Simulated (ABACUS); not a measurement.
# ScGe (Cmcm) in ABACUS: equation of state

How stiff is ScGe in PBE, and what volume does it want? The cell is scaled to several volumes.

Everything below comes from runs of ABACUS 3.10.1. Logs are shortened: lines on timing, memory, paths and dates and some standing lists are left out, and cuts for length are marked.

### Step 1. The structure

It takes space group Cmcm (No. 63, orthorhombic). The conventional cell has a = 4.010 Å, b = 10.102 Å, c = 3.775 Å, α = 90.00°, β = 90.00°, γ = 90.00°. Ge (site symmetry m2m) has 2 Ge at 2.61 Å and 5 Sc at 2.76 to 2.80 Å as nearest neighbours. Sc (site symmetry m2m) has 7 Ge at 2.76 to 3.04 Å as nearest neighbours.

The cell comes from a database or a generator and needn't be the stable form of this composition.

### Step 2. Equation of state, PBE, 17.97 Å³/atom (volume scaled by 0.94)

INPUT reads:

```
INPUT_PARAMETERS
suffix              ScGe
calculation         scf
basis_type          pw
pseudo_dir          ./
symmetry            1
dft_functional      pbe
ecutwfc             79
pseudo_rcut         10
nspin               1
nbands              30
ks_solver           dav
smearing_method     fd
smearing_sigma      0.00367493
scf_thr             1e-08
scf_nmax            100
mixing_type         broyden
mixing_beta         0.7
cal_force           1
cal_stress          1
kpar                4
```

STRU reads:

```
ATOMIC_SPECIES
Ge 72.6300 Ge.upf
Sc 44.9559 Sc.upf

LATTICE_CONSTANT
1.8897261246

LATTICE_VECTORS
1.9639187238 -4.9477292807 0.0000000000
1.9639187238 4.9477292807 0.0000000000
0.0000000000 0.0000000000 3.6978929011

ATOMIC_POSITIONS
Direct

Ge
0.0
2
0.4104928300 0.5895071700 0.7500000000 1 1 1
0.5895071700 0.4104928300 0.2500000000 1 1 1

Sc
0.0
2
0.1369907300 0.8630092700 0.7500000000 1 1 1
0.8630092700 0.1369907300 0.2500000000 1 1 1
```

KPT reads:

```
K_POINTS
0
Gamma
7 7 7 0 0 0
```

Potentials or basis: PseudoDojo NC SR 0.4.1 PBE standard, plane waves.

Command:

```
$ OMP_NUM_THREADS=1 mpirun -np 4 abacus > log
```

running log:

```text
ABACUS v3.10.1

               Atomic-orbital Based Ab-initio Computation at UStc

 ------------------------------------------------------------------------------------

 READING GENERAL INFORMATION
                           global_out_dir = OUT.ScGe/
                           global_in_card = INPUT
                               pseudo_dir = ./
                              orbital_dir =
                                    DSIZE = 4
                                    GSIZE = 1

 READING UNITCELL INFORMATION
                                    ntype = 2
                  lattice constant (Bohr) = 1.88973
              lattice constant (Angstrom) = 1

 READING ATOM TYPE 1
                               atom label = Ge
                      L=0, number of zeta = 1
                      L=1, number of zeta = 1
                      L=2, number of zeta = 1
             number of atom for this type = 2

 READING ATOM TYPE 2
                               atom label = Sc
                      L=0, number of zeta = 1
                      L=1, number of zeta = 1
                      L=2, number of zeta = 1
             number of atom for this type = 2

                        TOTAL ATOM NUMBER = 4
DIRECT COORDINATES
    atom                   x                   y                   z     mag                  vx                  vy                  vz
taud_Ge1            0.4104928300        0.5895071700        0.7500000000  0.0000        0.0000000000        0.0000000000        0.0000000000
taud_Ge2            0.5895071700        0.4104928300        0.2500000000  0.0000        0.0000000000        0.0000000000        0.0000000000
taud_Sc1            0.1369907300        0.8630092700        0.7500000000  0.0000        0.0000000000        0.0000000000        0.0000000000
taud_Sc2            0.8630092700        0.1369907300        0.2500000000  0.0000        0.0000000000        0.0000000000        0.0000000000

                          Volume (Bohr^3) = 484.965
                             Volume (A^3) = 71.8643

 Lattice vectors: (Cartesian coordinate: in unit of a_0)
             +1.96392            -4.94773                  +0
             +1.96392            +4.94773                  +0
                   +0                  +0            +3.69789
 Reciprocal vectors: (Cartesian coordinate: in unit of 2 pi/a_0)
            +0.254593           -0.101056                  +0
            +0.254593           +0.101056                  -0
                   -0                  -0           +0.270424
 The esolver type has been set to : ksdft_pw

                PAO radial cut off (Bohr) = 10

 Read in pseudopotential file is Ge.upf
                     pseudopotential type = NC
          exchange-correlation functional = PBE
                 nonlocal core correction = 1
                        valence electrons = 14
                                     lmax = 2
                           number of zeta = 3
                     number of projectors = 6
                           L of projector = 0
[... 5 lines left out ...]
                PAO radial cut off (Bohr) = 10

 Read in pseudopotential file is Sc.upf
                     pseudopotential type = NC
          exchange-correlation functional = PBE
                 nonlocal core correction = 1
                        valence electrons = 11
                                     lmax = 2
                           number of zeta = 4
                     number of projectors = 6
                           L of projector = 0
                           L of projector = 0
                           L of projector = 1
                           L of projector = 1
                           L of projector = 2
                           L of projector = 2
     initial pseudo atomic orbital number = 38

 SETUP THE ELECTRONS NUMBER
            electron number of element Ge = 14
      total electron number of element Ge = 28
            electron number of element Sc = 11
      total electron number of element Sc = 22
            AUTOSET number of electrons:  = 50
                           occupied bands = 25
                                   NBANDS = 30
                                   NLOCAL = 36

%%%%%%%%%%%%%%%%%%%%%%%%%%%%%%%%%%%%%%%%%%%%%%%%%%%%%%%%%%%%%%%%%%%%%%%%%%%%%%%%%%%%%%%%%%%%%%%%%%%%%%%%%%
 Warning: the number of valence electrons in pseudopotential > 4 for Ge: [Ar] 3d10 4s2 4p2
 Warning: the number of valence electrons in pseudopotential > 3 for Sc: [Ar] 3d1 4s2
 Pseudopotentials with additional electrons can yield (more) accurate outcomes, but may be less efficient.
 If you're confident that your chosen pseudopotential is appropriate, you can safely ignore this warning.
%%%%%%%%%%%%%%%%%%%%%%%%%%%%%%%%%%%%%%%%%%%%%%%%%%%%%%%%%%%%%%%%%%%%%%%%%%%%%%%%%%%%%%%%%%%%%%%%%%%%%%%%%%

 SETUP THE PLANE WAVE BASIS
 energy cutoff for charge/potential (unit:Ry) = 316
[... 76 lines left out ...]
                                   nkstot = 343
                       right hand lattice = 1
(for reciprocal lattice: )
                             BRAVAIS TYPE = 11
                     BRAVAIS LATTICE NAME = 11. Orthorhombic C (base-centered)
                                    ibrav = 11
                       right hand lattice = 1
(for k-lattice: )
                             BRAVAIS TYPE = 11
                     BRAVAIS LATTICE NAME = 11. Orthorhombic C (base-centered)
                                    ibrav = 11
                       right hand lattice = 1
                        ROTATION MATRICES = 8
                               nkstot_ibz = 64
K-POINTS REDUCTION ACCORDING TO SYMMETRY
     IBZ    DIRECT_X    DIRECT_Y    DIRECT_Z  WEIGHT  ibz2bz
       1  0.00000000  0.00000000  0.00000000  0.0029       0
       2  0.14285714  0.00000000  0.00000000  0.0117       1
       3  0.28571429  0.00000000  0.00000000  0.0117       2
       4  0.42857143  0.00000000  0.00000000  0.0117       3
       5  0.14285714  0.14285714  0.00000000  0.0058       8
       6  0.28571429  0.14285714  0.00000000  0.0117       9
[... 22 lines left out ...]
      29 -0.28571429  0.42857143  0.14285714  0.0233      67
      30 -0.28571429  0.28571429  0.14285714  0.0117      68
[... 34 further k points ...]

                               nkstot now = 64
[... K-POINTS DIRECT COORDINATES: 64 rows ...]

           k-point number in this process = 16
       minimum distributed K point number = 16
[... stars of the k points ...]

[... K-POINTS CARTESIAN COORDINATES: 16 rows ...]

[... K-POINTS DIRECT COORDINATES: 16 rows ...]

 SETUP PLANE WAVES FOR WAVE FUNCTIONS
     energy cutoff for wavefunc (unit:Ry) = 79
              fft grid for wave functions = [ 60, 60, 40 ]
                    number of plane waves = 7335
                         number of sticks = 519

 PARALLEL PW FOR WAVE FUNCTIONS
     PROC   COLUMNS(POT)             PW
        1            519           7335
 --------------- sum -------------------
        1            519           7335

 SETUP NONLOCAL PSEUDOPOTENTIALS IN PLANE WAVE BASIS
 Ge non-local projectors:
 projector 1 L=0
 projector 2 L=0
 projector 3 L=1
 projector 4 L=1
 projector 5 L=2
 projector 6 L=2
 Sc non-local projectors:
 projector 1 L=0
 projector 2 L=0
 projector 3 L=1
 projector 4 L=1
 projector 5 L=2
 projector 6 L=2
      TOTAL NUMBER OF NONLOCAL PROJECTORS = 72

 Init Non-Local PseudoPotential table :
 Init Non-Local-Pseudopotential done.

                                     npwx = 5774

 Make real space PAO into reciprocal space.
       max mesh points in Pseudopotential = 1001
     dq(describe PAO in reciprocal space) = 0.01
                                    max q = 1071

 number of pseudo atomic orbitals for Ge is 3
WARNING: norm of atomic wavefunction # 3 of atomic type Ge is 0.999795, renormalized

 number of pseudo atomic orbitals for Sc is 4
WARNING: norm of atomic wavefunction # 3 of atomic type Sc is 0.999925, renormalized
WARNING: norm of atomic wavefunction # 4 of atomic type Sc is 0.999377, renormalized

 -------------------------------------------
 SELF-CONSISTENT
 -------------------------------------------
                                 init_chg = atomic

 PW ALGORITHM --------------- ION=   1  ELEC=   1--------------------------------

 Notice: Threshold on eigenvalues was too large.
 hsover_error=0.5 > DRHO=0.0538516
 Origin diag ethr = 0.01
 New diag ethr = 0.000107703

 Density error is 0.053725826158
                          Error Threshold = 0.000107703276143
----------------------------------------------------------
     Energy           Rydberg                 eV
----------------------------------------------------------
 E_KohnSham     -551.0851555627      -7497.8981988685
 E_Harris       -553.1746660042      -7526.3274469038
 E_Fermi        0.9781202405         13.3080086006
----------------------------------------------------------
[... 63 lines left out ...]
 Density error is 7.10338704603e-09
                          Error Threshold = 1.28165714881e-10
----------------------------------------------------------
     Energy           Rydberg                 eV
----------------------------------------------------------
 E_KohnSham     -551.0986511084      -7498.0818151877
 E_KS(sigma->0) -551.0979919254      -7498.0728465429
 E_Harris       -551.0985164289      -7498.0799827792
 E_band         -30.7676667542       -418.6155820221
 E_one_elec     -204.2947181800      -2779.5722385515
 E_Hartree      132.6099221518       1804.2505526015
 E_xc           -120.1274213143      -1634.4174159209
 E_Ewald        -359.2851154000      -4888.3247760271
 E_entropy(-TS) -0.0013183660        -0.0179372897
 E_descf        0.0000000000         0.0000000000
 E_exx          0.0000000000         0.0000000000
 E_Fermi        0.9638518831         13.1138776381
----------------------------------------------------------

 charge density convergence is achieved
 final etot is -7498.0818152 eV
 EFERMI = 13.113877638 eV

 STATE ENERGY(eV) AND OCCUPATIONS    NSPIN == 1
 1/16 kpoint (Cartesian) = 0.0000 0.0000 0.0000 (5755 pws)
       1       -36.0961     0.00583090
       2       -36.0583     0.00583090
       3       -14.8846     0.00583090
       4       -14.7807     0.00583090
       5       -14.7503     0.00583090
       6       -14.7482     0.00583090
[... 182 lines left out ...]
      29        15.2093    1.46815e-20
      30        15.4530    1.12230e-22

[... levels at 10 further k points ...]

------------------------------------------------------------------------------------------
 TOTAL-FORCE (eV/Angstrom)
------------------------------------------------------------------------------------------
                       Ge1         0.0000000000         0.1023758800         0.0000000000
                       Ge2         0.0000000000        -0.1023758800         0.0000000000
                       Sc1         0.0000000000        -0.0305184698         0.0000000000
                       Sc2         0.0000000000         0.0305184698         0.0000000000
------------------------------------------------------------------------------------------

----------------------------------------------------------------
 TOTAL-STRESS (KBAR)
----------------------------------------------------------------
        74.4656766873         0.0000000000         0.0000000000
        -0.0000000000        74.7206504787        -0.0000000000
         0.0000000000        -0.0000000000        80.6923210326
----------------------------------------------------------------
 TOTAL-PRESSURE: 76.626216 KBAR

 --------------------------------------------
 !FINAL_ETOT_IS -7498.0818151876810589 eV
 --------------------------------------------
```

Wall time 37 s (4 MPI ranks of AMD EPYC 9R45 (Zen 5), shared host); peak memory 0.72 GiB.

What came out:

```yaml
Free_energy: -7498.0818 eV
Pressure: 7.7 GPa
Largest_force: 0.102 eV/Å
Band_gap_on_the_k_mesh: none (metal or under the smearing width)
```

Caveat: there are fewer bands than atomic start orbitals, so a level may be missed at k points of high symmetry.

### Step 3. Equation of state, PBE, 18.35 Å³/atom (volume scaled by 0.96)

INPUT is that of step 2.

STRU: that of step 2 with these lines changed.

```diff
@@ -8,5 +8,5 @@
 LATTICE_VECTORS
-1.9639187238 -4.9477292807 0.0000000000
-1.9639187238 4.9477292807 0.0000000000
-0.0000000000 0.0000000000 3.6978929011
+1.9777495931 -4.9825735927 0.0000000000
+1.9777495931 4.9825735927 0.0000000000
+0.0000000000 0.0000000000 3.7239352584
```

KPT is that of step 2.

Potentials or basis: PseudoDojo NC SR 0.4.1 PBE standard, plane waves.

Command:

```
$ OMP_NUM_THREADS=1 mpirun -np 4 abacus > log
```

Wall time 38 s (4 MPI ranks of AMD EPYC 9R45 (Zen 5), shared host); peak memory 0.72 GiB.

It converged, with:

- Free energy: -7498.1433 eV
- Pressure: 5.2 GPa
- Largest force: 0.096 eV/Å
- Band gap on the k mesh: none (metal or under the smearing width)

Caveat: there are fewer bands than atomic start orbitals, so a level may be missed at k points of high symmetry.

### Step 4. Equation of state, PBE, 18.73 Å³/atom (volume scaled by 0.98)

INPUT is that of step 3.

STRU: that of step 3 with these lines changed.

```diff
@@ -8,5 +8,5 @@
 LATTICE_VECTORS
-1.9777495931 -4.9825735927 0.0000000000
-1.9777495931 4.9825735927 0.0000000000
-0.0000000000 0.0000000000 3.7239352584
+1.9913896765 -5.0169372551 0.0000000000
+1.9913896765 5.0169372551 0.0000000000
+0.0000000000 0.0000000000 3.7496183821
```

KPT is that of step 3.

Command:

```
$ OMP_NUM_THREADS=1 mpirun -np 4 abacus > log
```

Wall time 40 s (4 MPI ranks of AMD EPYC 9R45 (Zen 5), shared host); peak memory 0.68 GiB.

Results (log left out):

```
Free energy            : -7498.1827 eV
Pressure               : 3.0 GPa
Largest force          : 0.091 eV/Å
Band gap on the k mesh : none (metal or under the smearing width)
```

Caveat: there are fewer bands than atomic start orbitals, so a level may be missed at k points of high symmetry.

### Step 5. Equation of state, PBE, 19.11 Å³/atom

INPUT is that of step 4.

STRU: that of step 4 with these lines changed.

```diff
@@ -8,5 +8,5 @@
 LATTICE_VECTORS
-1.9913896765 -5.0169372551 0.0000000000
-1.9913896765 5.0169372551 0.0000000000
-0.0000000000 0.0000000000 3.7496183821
+2.0048454203 -5.0508365081 0.0000000000
+2.0048454203 5.0508365081 0.0000000000
+0.0000000000 0.0000000000 3.7749544100
```

KPT is that of step 4.

Command:

```
$ OMP_NUM_THREADS=1 mpirun -np 4 abacus > log
```

It took 39 s on 4 MPI ranks of AMD EPYC 9R45 (Zen 5), shared host; peak memory 0.76 GiB.

The run converged. Its results:

```
Free energy            : -7498.2020 eV
Pressure               : 1.0 GPa
Largest force          : 0.087 eV/Å
Band gap on the k mesh : none (metal or under the smearing width)
```

Caveat: there are fewer bands than atomic start orbitals, so a level may be missed at k points of high symmetry.

### Step 6. Equation of state, PBE, 19.50 Å³/atom (volume scaled by 1.02)

INPUT is that of step 5.

STRU: that of step 5 with these lines changed.

```diff
@@ -8,5 +8,5 @@
 LATTICE_VECTORS
-2.0048454203 -5.0508365081 0.0000000000
-2.0048454203 5.0508365081 0.0000000000
-0.0000000000 0.0000000000 3.7749544100
+2.0181229292 -5.0842867313 0.0000000000
+2.0181229292 5.0842867313 0.0000000000
+0.0000000000 0.0000000000 3.7999548367
```

KPT is that of step 5.

Potentials or basis: PseudoDojo NC SR 0.4.1 PBE standard, plane waves.

Command:

```
$ OMP_NUM_THREADS=1 mpirun -np 4 abacus > log
```

Wall time 41 s (4 MPI ranks of AMD EPYC 9R45 (Zen 5), shared host); peak memory 0.76 GiB.

Results (log left out):

* Free energy: -7498.2033 eV
* Pressure: -0.8 GPa
* Largest force: 0.084 eV/Å
* Band gap on the k mesh: none (metal or under the smearing width)

Caveat: there are fewer bands than atomic start orbitals, so a level may be missed at k points of high symmetry.

### Step 7. Equation of state, PBE, 19.88 Å³/atom (volume scaled by 1.04)

INPUT is that of step 6.

STRU: that of step 6 with these lines changed.

```diff
@@ -8,5 +8,5 @@
 LATTICE_VECTORS
-2.0181229292 -5.0842867313 0.0000000000
-2.0181229292 5.0842867313 0.0000000000
-0.0000000000 0.0000000000 3.7999548367
+2.0312279908 -5.1173025053 0.0000000000
+2.0312279908 5.1173025053 0.0000000000
+0.0000000000 0.0000000000 3.8246305595
```

KPT is that of step 6.

Command:

```
$ OMP_NUM_THREADS=1 mpirun -np 4 abacus > log
```

Wall time 40 s (4 MPI ranks of AMD EPYC 9R45 (Zen 5), shared host); peak memory 0.76 GiB.

It converged, with:

| Item | Value |
| --- | --- |
| Free energy | -7498.1883 eV |
| Pressure | -2.4 GPa |
| Largest force | 0.082 eV/Å |
| Band gap on the k mesh | none (metal or under the smearing width) |

Caveat: there are fewer bands than atomic start orbitals, so a level may be missed at k points of high symmetry.

### Step 8. Equation of state, PBE, 20.26 Å³/atom (volume scaled by 1.06)

INPUT is that of step 7.

STRU: that of step 7 with these lines changed.

```diff
@@ -8,5 +8,5 @@
 LATTICE_VECTORS
-2.0312279908 -5.1173025053 0.0000000000
-2.0312279908 5.1173025053 0.0000000000
-0.0000000000 0.0000000000 3.8246305595
+2.0441660975 -5.1498976676 0.0000000000
+2.0441660975 5.1498976676 0.0000000000
+0.0000000000 0.0000000000 3.8489919205
```

KPT is that of step 7.

Command:

```
$ OMP_NUM_THREADS=1 mpirun -np 4 abacus > log
```

Wall time 39 s (4 MPI ranks of AMD EPYC 9R45 (Zen 5), shared host); peak memory 0.8 GiB.

The run converged. Its results:

```
Free energy            : -7498.1587 eV
Pressure               : -3.9 GPa
Largest force          : 0.081 eV/Å
Band gap on the k mesh : none (metal or under the smearing width)
```

Caveat: there are fewer bands than atomic start orbitals, so a level may be missed at k points of high symmetry.

### Step 9. Equation of state, PBE

Potentials or basis: PseudoDojo NC SR 0.4.1 PBE standard, plane waves.

This step only gathers the single runs of the series.

What came out:

```yaml
Equilibrium_volume: 19.33 Å³/atom
Bulk_modulus_at_fixed_shape_and_positions: 90 GPa
Pressure_derivative_of_the_bulk_modulus: 4.2
```

Energy against volume, from the lowest point:
```tsv
volume (Å³/atom)	energy (meV/atom)
17.966	30.36
18.348	14.98
18.731	5.15
19.113	0.32
19.495	0.00
19.877	3.74
20.260	11.15
```

Caveat: the cell was scaled at fixed shape and fractional positions, which overstates the stiffness of a crystal with free parameters, most of all of layers and chains.
